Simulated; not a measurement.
**Ac: equation of state**

One table from this session's results is given with a row withheld; the runs are named, their logs left out.

Computed with an electronic-structure code (DFT PBE, scalar-relativistic, unless a step's input says otherwise).

1 further run of the same task is left out (it didn't finish).

## The system as given

The structure is cubic, space group Fm-3m (No. 225). The conventional cell has a = 5.311 Å, b = 5.311 Å, c = 5.311 Å, α = 90.00°, β = 90.00°, γ = 90.00°. Ac (site symmetry m-3m) has 12 Ac at 3.76 Å as nearest neighbours.

Coordinates:

```xyz
1
Lattice="0.0000 2.6555 2.6555 2.6555 0.0000 2.6555 2.6555 2.6555 0.0000" Properties=species:S:1:pos:R:3 pbc="T T T"
Ac    0.0000    0.0000    0.0000
```

The cell comes from a crystallographic database entry that wasn't checked; take it as a given geometry, which may be far from equilibrium.

The first run:

Contents of input.yaml:

```yaml
crystal:
  lattice:
    - [0.0, 2.6017520517, 2.6017520517]
    - [2.6017520517, 0.0, 2.6017520517]
    - [2.6017520517, 2.6017520517, 0.0]
  atoms:
    - { symbol: Ac, position: [0.0, 0.0, 0.0] }
kpoints:
  mp_grid: { grid: [11, 11, 11] }
scf:
  occupations: { method: fermi_dirac, width: 0.05 }
hamiltonian:
  xc: pbe
  pseudopotentials: { kind: all_electron, lapw: { basis_error: 0.001 } }
output:
  forces: true
  stress: true
  eigenvalues: true
```

Command:

```console
> dft run input.yaml --threads 1 --pin off --max-ram 2048MiB --backend cpu --events-out ev --progress --plain --runs-dir out
```

Steps of the session up to this table: Volume × 0.9405, LAPW; Volume × 0.9405, crystal datasets; Volume × 0.98, LAPW; Volume × 1.02, LAPW; Volume × 1.06, LAPW; Volume × 1.06, crystal datasets.

One table of the session follows, with a row left open; its other results are not shown here.

| method | volume (Å³/atom) | pressure (GPa) |
| --- | --- | --- |
| LAPW | 35.223 | 9.29 |
| LAPW | 36.702 | 7.32 |
| LAPW | 37.451 | 6.42 |
| LAPW | 38.201 | ? |
| LAPW | 39.699 | 4.07 |
| crystal datasets | 35.223 | 9.29 |
| crystal datasets | 37.451 | 6.42 |
| crystal datasets | 39.699 | 4.07 |

**Question.** Estimate the row for LAPW, 38.201.

As computed: pressure (GPa): 5.59. In the column «pressure (GPa)» it lies between crystal datasets, 39.699 (4.07) and LAPW, 37.451 (6.42).

Caveats from the session: Warnings in the runs' records: crystal datasets made, gradients without spin orbit.

Run times: 8 timed runs behind this needed 3.7 to 9 s of wall time each (median 4.5 s), on one thread of Intel Xeon Platinum 8488C (Sapphire Rapids). The hosts were shared with other jobs. The program was a development build.
